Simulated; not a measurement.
# GaP (P6_3mc): reference runs

How does GaP come out in PBE? The cell is run as given and disturbed.

Everything below comes from runs of the program. Logs are shortened: lines on timing, memory, paths and dates and some standing lists are left out, and cuts for length are marked.

## (1) The crystal as given

Symmetry: P6_3mc, No. 186, hexagonal system. Conventional cell: a = 3.842 Å, b = 3.842 Å, c = 6.333 Å, α = 90.00°, β = 90.00°, γ = 120.00°. Ga (site symmetry 3m) has 4 P at 2.36 to 2.37 Å as nearest neighbours. P (site symmetry 3m) has 4 Ga at 2.36 to 2.37 Å as nearest neighbours.

Measurements of this composition are mostly on another form, of space group No. 216.

## (2) Single point, PBE

File input.yaml:

```yaml
crystal:
  lattice:
    - [3.8417188846, 0.0, 0.0]
    - [-1.9208594423, 3.3270261483, 0.0]
    - [0.0, 0.0, 6.33293273]
  atoms:
    - { symbol: Ga, position: [0.3333333333, 0.6666666667, 5.449e-05] }
    - { symbol: Ga, position: [0.6666666667, 0.3333333333, 0.50005449] }
    - { symbol: P, position: [0.3333333333, 0.6666666667, 0.37394551] }
    - { symbol: P, position: [0.6666666667, 0.3333333333, 0.87394551] }
hamiltonian:
  xc: pbe
  pseudopotentials: { kind: paw }
kpoints:
  mp_grid: { grid: [8, 8, 4] }
scf:
  occupations: { method: fermi_dirac, width: 0.05 }
output:
  forces: true
  stress: true
  eigenvalues: true
  write_density: true
  write_potential: true
  elf: true
  volumetric_format: npy
```

Potentials or basis: built-in PAW.

Run with:

```console
dft run input.yaml --threads 2 --pin off --max-ram 5120MiB --backend cpu --events-out ev --progress --plain --runs-dir out
```

Log:

```text
Warning: RAYON_NUM_THREADS=2 ignored (pool sized by the plan → 2); use --threads N
Engine: dft, x86_64-unknown-linux-gnu
Pseudopotentials: kind: paw
Pseudopotential: Ga, paw, valence charge 13, recommended cutoff 420 eV (normal), Ga.paw
Pseudopotential: P, paw, valence charge 5, recommended cutoff 420 eV (normal), P.paw
Functional definition: PBE
  parameter kappa = 0.804
  parameter beta = 0.06672455060314922
  exchange = pbe_x(kappa = kappa, mu = beta*pi^2/3)
  correlation = pbe_c(beta = beta)
Crystal: 4 atoms, lattice volume = 80.944 Å³
Basis set: ecut = 420 eV, 1581 PW (Γ), exchange–correlation on 54×54×90 points (8 copies of the dense FFT grid, shifted against one another)
Bands: 22, of which v1, the nominal top of the filled ones, is band 18 counted from 1 (17 counted from 0)
Symmetry: 12 space group operations
Space group: P63mc (ITA 186), of the structure as read, at distance tolerance 4.3e-5 Å
k-points: 30 of 256 (time reversal used)
Non-local potential: Ga, projectors of the file, l = 0: 2, l = 1: 2, l = 2: 3, l = 3: 1
Non-local potential: P, projectors of the file, l = 0: 2, l = 1: 2, l = 2: 2
PAW form: soft (Blöchl's): semilocal exchange-correlation on the pseudo side does not see the compensation charge
PAW one-centre angular grid: Ga, 590 points (default); XC on 64 Gauss nodes
PAW one-centre angular grid: P, 110 points (default); XC on 64 Gauss nodes
Initial density: superposition of atomic densities (neutral atoms: chi_scale 0, normalization atom), corrected by the library's trained network
Initial wavefunctions: pseudopotential atomic-orbital guess
Functional: x = pbe(κ = 0.804, μ = 0.2195149727645171), c = pbe(β = 0.06672455060314922)
SCF iter   1: F=—  HF=-9079.064450 eV  |F-HF|=—  |Δ(HF+E_count)|=         —  Δρ=1.43e-3  dr2=2.41e-3  ethr=1.77e-3  ⟨swp⟩=6.1  Hψ=3301  notcnv=0
preconditioner: auto → Resta (q_TF=auto, 2.384 Å⁻¹)  ε∞=4.2  [insulator: Δε(μ)=1.358 eV  Ē_g=13.917 eV  σ=0.050 eV  W_gap=1.00  n_scr=22 (ndim 8)  ℏωp=24.8 eV  f_vac=0.022  D(μ)=0.00/eV (n_scr^D=0)  ε∞_Penn≈4.2]
SCF iter   2: F=—  HF=-9079.061167 eV  |F-HF|=—  |Δ(HF+E_count)|=   3.28e-3  Δρ=9.46e-4  dr2=5.47e-4  ethr=6.70e-6  ⟨swp⟩=2.7  Hψ=1527  notcnv=0
SCF iter   3: F=—  HF=-9079.061028 eV  |F-HF|=—  |Δ(HF+E_count)|=   1.39e-4  Δρ=3.76e-4  dr2=1.55e-4  ethr=1.52e-6  ⟨swp⟩=2.0  Hψ=960  notcnv=0
SCF iter   4: F=—  HF=-9079.061083 eV  |F-HF|=—  |Δ(HF+E_count)|=   5.44e-5  Δρ=1.74e-4  dr2=3.73e-5  ethr=4.31e-7  ⟨swp⟩=2.1  Hψ=791  notcnv=0
SCF iter   5: F=—  HF=-9079.061108 eV  |F-HF|=—  |Δ(HF+E_count)|=   2.55e-5  Δρ=6.68e-5  dr2=3.75e-6  ethr=1.03e-7  ⟨swp⟩=2.0  Hψ=904  notcnv=0
SCF iter   6: F=-9079.061111 eV  HF=-9079.061111 eV  |F-HF|=2.11e-8  |Δ(HF+E_count)|=   2.71e-6  Δρ=7.90e-6  dr2=6.80e-8  ethr=2.78e-10  ⟨swp⟩=11.1  Hψ=5722  notcnv=0
SCF 1 converged in 6 iterations: F = -9079.061111 eV  dr2 = 6.80e-8
SCF converged after 6 iterations
Free energy (F): -9079.061111 eV
Harris-Foulkes:  -9079.061111 eV  (|F-HF|=2.11e-8)
Internal energy: -9079.061111 eV  (E = F + TS)
E sigma→0 (E₀):  -9079.061111 eV
Entropy (-TS):   -0.000000 eV (-0.000 meV/atom)
Fermi energy:    7.881972 eV
--- Per-component energies (eV) ---
  E_band       = -116.468922
  E_kinetic    = 372.675462
  E_local      = -4405.627441  (includes V_loc(G=0)·N_el)
  E_nonlocal   = 917.750989
  E_hartree    = 2037.479066
  E_xc         = -261.560643
  E_vxc        = -238.068988  (∫ρ·V_xc dr)
  E_paw        = -5116.841979  (= ΣΔE_a)
  E_vpaw       = -838.153728  (= ΣTr[D̂ρ^β])
  E_aug_tail   = -0.000207  (compensation charges beyond the density's cutoff)
  E_ewald      = -2622.936358
  E_smearing   = -0.000000  (= −TS)
  E_closure    = 0.000000  (closes the sum)
  Σ components = -9079.061111   (vs F -9079.061111, Δ=0.00e0)
--- Forces (eV/Å), atoms counted from 1 ---
  atom   1  Ga    -0.00000000    -0.00000000     0.00305220
  atom   2  Ga     0.00000000     0.00000000     0.00305220
  atom   3  P     -0.00000000    -0.00000000    -0.00306200
  atom   4  P     -0.00000000     0.00000000    -0.00306200
  max |Σ_I F_I| component: 1.96e-5 eV/Å
--- Stress (GPa, compression-positive) ---
        2.511115       0.000000       0.000000
        0.000000       2.511115       0.000000
        0.000000       0.000000       2.472215
  P = ⅓ Tr σ = 2.4981 GPa (24.981 kbar)
--- Band table (eV; the first three rows and the last of 30) ---
  k-point 0: bands = ["-7.5308", "-7.4477", "-7.4430", "-7.4430", "-7.4286", "-7.4286", "-7.3579", "-7.3579", "-7.3375", "-7.3375", "-5.4170", "-3.3634", "0.4365", "5.9447", "5.9447", "7.0047", "7.1873", "7.1873", "8.5550", "9.0302", "10.8358", "10.8358"]
  k-point 1: bands = ["-7.5194", "-7.4609", "-7.4414", "-7.4414", "-7.4312", "-7.4312", "-7.3544", "-7.3544", "-7.3401", "-7.3401", "-5.2167", "-3.8511", "1.2940", "5.3863", "6.0915", "6.0915", "6.9567", "6.9567", "8.7565", "9.8938", "11.0472", "11.0472"]
  k-point 2: bands = ["-7.4910", "-7.4910", "-7.4368", "-7.4368", "-7.4368", "-7.4368", "-7.3468", "-7.3468", "-7.3468", "-7.3468", "-4.6472", "-4.6472", "3.1664", "3.1664", "6.4848", "6.4848", "6.4848", "6.4848", "9.3290", "9.3290", "11.6009", "11.6009"]
  k-point 29: bands = ["-7.5425", "-7.5425", "-7.4084", "-7.4084", "-7.4051", "-7.4051", "-7.3547", "-7.3547", "-7.3458", "-7.3458", "-2.6898", "-2.6898", "0.5153", "0.5153", "3.4105", "3.4105", "5.4022", "5.4022", "9.6371", "9.6371", "12.0650", "12.0650"]
```

Wall time 3.3 s (2 threads of Intel Xeon at 2.70GHz, shared host); peak memory 0.37 GiB.

What came out:

| Property | Result |
| --- | --- |
| Free energy | -9079.0611 eV |
| Pressure | 2.5 GPa |
| Largest force | 0.003 eV/Å |
| Band gap on the k mesh | 1.37 eV, direct |

Forces on the atoms (eV/Å):
```
Ga   0.000  0.000  0.003
Ga   0.000  0.000  0.003
P    0.000  0.000 -0.003
P    0.000  0.000 -0.003
```

A k mesh can miss the band edges. PBE gaps usually lie below the measured ones, often by a third to a half.

## (3) Single point, PBE (atoms moved at random, drawn with an rms of 0.05 Å)

File input.yaml:

```yaml
crystal:
  lattice:
    - [3.8417188846, 0.0, 0.0]
    - [-1.9208594423, 3.3270261483, 0.0]
    - [0.0, 0.0, 6.33293273]
  atoms:
    - { symbol: Ga, position: [0.345681, 0.684705, 0.007218] }
    - { symbol: Ga, position: [0.676581, 0.335807, 0.495508] }
    - { symbol: P, position: [0.339689, 0.666486, 0.371934] }
    - { symbol: P, position: [0.671193, 0.331241, 0.874007] }
hamiltonian:
  xc: pbe
  pseudopotentials: { kind: paw }
kpoints:
  mp_grid: { grid: [8, 8, 4] }
scf:
  occupations: { method: fermi_dirac, width: 0.05 }
output:
  forces: true
  stress: true
  eigenvalues: true
```

Potentials or basis: built-in PAW.

Run with:

```console
dft run input.yaml --threads 2 --pin off --max-ram 5120MiB --backend cpu --events-out ev --progress --plain --runs-dir out
```

Log:

```text
Warning: RAYON_NUM_THREADS=2 ignored (pool sized by the plan → 2); use --threads N
[... 9 set-up lines as earlier in the session ...]
Crystal: 4 atoms, lattice volume = 80.944 Å³
Basis set: ecut = 420 eV, 1581 PW (Γ), exchange–correlation on 54×54×90 points (8 copies of the dense FFT grid, shifted against one another)
Bands: 22, of which v1, the nominal top of the filled ones, is band 18 counted from 1 (17 counted from 0)
Symmetry: 1 space group operations
Space group: P1 (ITA 1), of the structure as read, at distance tolerance 4.3e-5 Å
k-points: 132 of 256 (time reversal used)
[... 8 set-up lines as earlier in the session ...]
SCF iter   1: F=—  HF=-9079.018312 eV  |F-HF|=—  |Δ(HF+E_count)|=         —  Δρ=1.43e-3  dr2=2.47e-3  ethr=1.77e-3  ⟨swp⟩=6.2  Hψ=14649  notcnv=0
preconditioner: auto → Resta (q_TF=auto, 2.384 Å⁻¹)  ε∞=4.2  [insulator: Δε(μ)=1.239 eV  Ē_g=13.913 eV  σ=0.050 eV  W_gap=1.00  n_scr=22 (ndim 8)  ℏωp=24.8 eV  f_vac=0.022  D(μ)=0.00/eV (n_scr^D=0)  ε∞_Penn≈4.2]
SCF iter   2: F=—  HF=-9079.014912 eV  |F-HF|=—  |Δ(HF+E_count)|=   3.40e-3  Δρ=9.55e-4  dr2=5.51e-4  ethr=6.86e-6  ⟨swp⟩=2.8  Hψ=6702  notcnv=0
SCF iter   3: F=—  HF=-9079.014772 eV  |F-HF|=—  |Δ(HF+E_count)|=   1.40e-4  Δρ=3.78e-4  dr2=1.53e-4  ethr=1.53e-6  ⟨swp⟩=2.0  Hψ=4235  notcnv=0
SCF iter   4: F=—  HF=-9079.014825 eV  |F-HF|=—  |Δ(HF+E_count)|=   5.33e-5  Δρ=1.73e-4  dr2=3.69e-5  ethr=4.26e-7  ⟨swp⟩=2.0  Hψ=3484  notcnv=0
SCF iter   5: F=—  HF=-9079.014851 eV  |F-HF|=—  |Δ(HF+E_count)|=   2.61e-5  Δρ=6.71e-5  dr2=3.80e-6  ethr=1.02e-7  ⟨swp⟩=2.0  Hψ=3989  notcnv=0
SCF iter   6: F=—  HF=-9079.014854 eV  |F-HF|=—  |Δ(HF+E_count)|=   2.78e-6  Δρ=1.38e-5  dr2=2.41e-7  ethr=1.06e-8  ⟨swp⟩=2.0  Hψ=4687  notcnv=0
SCF iter   7: F=-9079.014854 eV  HF=-9079.014854 eV  |F-HF|=7.68e-9  |Δ(HF+E_count)|=   3.16e-9  Δρ=4.32e-6  dr2=1.17e-8  ethr=2.78e-10  ⟨swp⟩=6.9  Hψ=14214  notcnv=0
SCF 1 converged in 7 iterations: F = -9079.014854 eV  dr2 = 1.17e-8
SCF converged after 7 iterations
Free energy (F): -9079.014854 eV
Harris-Foulkes:  -9079.014854 eV  (|F-HF|=7.68e-9)
Internal energy: -9079.014854 eV  (E = F + TS)
E sigma→0 (E₀):  -9079.014854 eV
Entropy (-TS):   -0.000000 eV (-0.000 meV/atom)
Fermi energy:    7.927954 eV
--- Per-component energies (eV) ---
  E_band       = -116.697159
  E_kinetic    = 372.733080
  E_local      = -4408.105080  (includes V_loc(G=0)·N_el)
  E_nonlocal   = 917.737131
  E_hartree    = 2038.548270
  E_xc         = -261.587250
  E_vxc        = -238.100251  (∫ρ·V_xc dr)
  E_paw        = -5116.790971  (= ΣΔE_a)
  E_vpaw       = -838.057876  (= ΣTr[D̂ρ^β])
  E_aug_tail   = -0.000212  (compensation charges beyond the density's cutoff)
  E_ewald      = -2621.549822
  E_smearing   = -0.000000  (= −TS)
  E_closure    = -0.000000  (closes the sum)
  Σ components = -9079.014854   (vs F -9079.014854, Δ=0.00e0)
--- Forces (eV/Å), atoms counted from 1 ---
  atom   1  Ga     0.06229776    -0.65148081    -0.68849857
  atom   2  Ga    -0.08623715    -0.11449612     0.38045327
  atom   3  P      0.07884866     0.11374735     0.36135177
  atom   4  P     -0.05490955     0.65222991    -0.05330729
  max |Σ_I F_I| component: 8.18e-7 eV/Å
--- Stress (GPa, compression-positive) ---
        1.673845       0.190339      -0.014378
        0.190339       3.071005      -0.872067
       -0.014378      -0.872067       3.206216
  P = ⅓ Tr σ = 2.6504 GPa (26.504 kbar)
--- Band table (eV; the first three rows and the last of 132) ---
  k-point 0: bands = ["-7.5690", "-7.5132", "-7.5114", "-7.4377", "-7.4229", "-7.4227", "-7.3816", "-7.3673", "-7.2960", "-7.2935", "-5.4267", "-3.3384", "0.3798", "5.8654", "5.9873", "6.9308", "7.1696", "7.3177", "8.5630", "9.0390", "10.7574", "10.8842"]
  k-point 1: bands = ["-7.5635", "-7.5132", "-7.5113", "-7.4452", "-7.4233", "-7.4230", "-7.3806", "-7.3666", "-7.2961", "-7.2938", "-5.2311", "-3.8288", "1.2428", "5.3443", "6.0133", "6.1172", "6.9155", "7.1043", "8.7661", "9.9193", "10.9628", "11.0902"]
  k-point 2: bands = ["-7.5573", "-7.5131", "-7.5113", "-7.4532", "-7.4239", "-7.4233", "-7.3797", "-7.3659", "-7.2962", "-7.2942", "-4.7882", "-4.5026", "2.9886", "3.2592", "6.3127", "6.3577", "6.5072", "6.8105", "9.2069", "9.5032", "11.4167", "11.4825"]
  k-point 131: bands = ["-7.6189", "-7.5227", "-7.4782", "-7.4497", "-7.4275", "-7.4098", "-7.3676", "-7.3504", "-7.3129", "-7.2808", "-3.1102", "-2.8419", "0.3834", "0.6885", "4.8585", "4.9242", "5.0676", "5.2493", "8.7687", "8.9380", "10.1290", "10.3387"]
```

Wall time 9.5 s (2 threads of Intel Xeon at 2.70GHz, shared host); peak memory 0.48 GiB.

What came out:

| Property | Result |
| --- | --- |
| Free energy | -9079.0149 eV |
| Pressure | 2.7 GPa |
| Largest force | 0.950 eV/Å |
| Band gap on the k mesh | 1.25 eV, direct |

Forces on the atoms (eV/Å):
```
Ga   0.062 -0.651 -0.688
Ga  -0.086 -0.114  0.380
P    0.079  0.114  0.361
P   -0.055  0.652 -0.053
```

Stress tensor (GPa, compression positive):
```
 1.67  0.19 -0.01
 0.19  3.07 -0.87
-0.01 -0.87  3.21
```

A k mesh can miss the band edges.
